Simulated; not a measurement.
Clean, relaxed (111) surface of Ag, space group Fm-3m (No. 225) (top face towards +c; held atoms: 1, 2, 3, 4):

```yaml
crystal:
  lattice:
    - [5.76066, 0.00000, 0.00000]
    - [-2.88033, 4.98888, 0.00000]
    - [0.00000, 0.00000, 20.70356]
  atoms:
    - { symbol: Ag, position: [0.33333, 0.16667, 0.38641] }
    - { symbol: Ag, position: [0.33333, 0.66667, 0.38641] }
    - { symbol: Ag, position: [0.83333, 0.16667, 0.38641] }
    - { symbol: Ag, position: [0.83333, 0.66667, 0.38641] }
    - { symbol: Ag, position: [0.66667, 0.33333, 0.50082] }
    - { symbol: Ag, position: [0.66667, 0.83333, 0.50082] }
    - { symbol: Ag, position: [0.16667, 0.33333, 0.50082] }
    - { symbol: Ag, position: [0.16667, 0.83333, 0.50082] }
    - { symbol: Ag, position: [0.00000, 0.50000, 0.61529] }
    - { symbol: Ag, position: [0.00000, 0.00000, 0.61529] }
    - { symbol: Ag, position: [0.50000, 0.50000, 0.61529] }
    - { symbol: Ag, position: [0.50000, 0.00000, 0.61529] }
```

The calculation used DFT PBE+D3(BJ), scalar-relativistic, plane waves, PAW. Cutoff 420 eV; k points 4×4×1 on the computed 19-atom cell (Γ-centred); Gaussian smearing, width 0.10 eV; no spin polarisation. The cell repeats along c with a dipole correction in the vacuum.

SF6 is put on the top face, one molecule per 28.7 Å², and relaxed from 2 starts; the cell is lengthened along c to keep the vacuum. E_ads is per molecule, from the clean relaxed slab and the free relaxed molecule; negative means bound; no zero-point or thermal terms, forces under 0.04 eV/Å, and the free molecule is spin-polarised where open-shell. Heights count from the highest slab atom. Δp counts per cell along +c.

```
                                                  start E_ads (eV) molecule lowest atom's height (Å) shortest contact  Δφ top (eV)  Δp (e·Å)
        flat, lowest atom F over a hollow Ag-Ag-Ag site       -0.26     whole                      2.85       F–Ag 3.31 Å         0.00    -0.003
heteroatom down, lowest atom F over a bridge Ag-Ag site       -0.26     whole                      2.86       F–Ag 3.22 Å        +0.01    -0.003
```

Each end is the local minimum that its start leads to.

Spin polarisation was left out, and a magnetic state may lie lower.

Wall times, where recorded: PBE+D3(BJ) cell relaxation, 3.1 s; PBE+D3(BJ) single point (3 runs, 7 to 19 atoms), 4.5 to 39 s each; PBE+D3(BJ) relaxation (3 runs, 12 to 19 atoms), 25 s to 6.6 min each. They ran on 4 threads of Arm Neoverse V1 or Arm Neoverse V2. Launch command: `dft run input.yaml --threads 4 --pin off --max-ram 10240MiB --backend cpu --events-out ev --progress --plain --runs-dir out`. Each time covers all that its run computed. The hosts were shared, so the times are rough. The program was a development build.
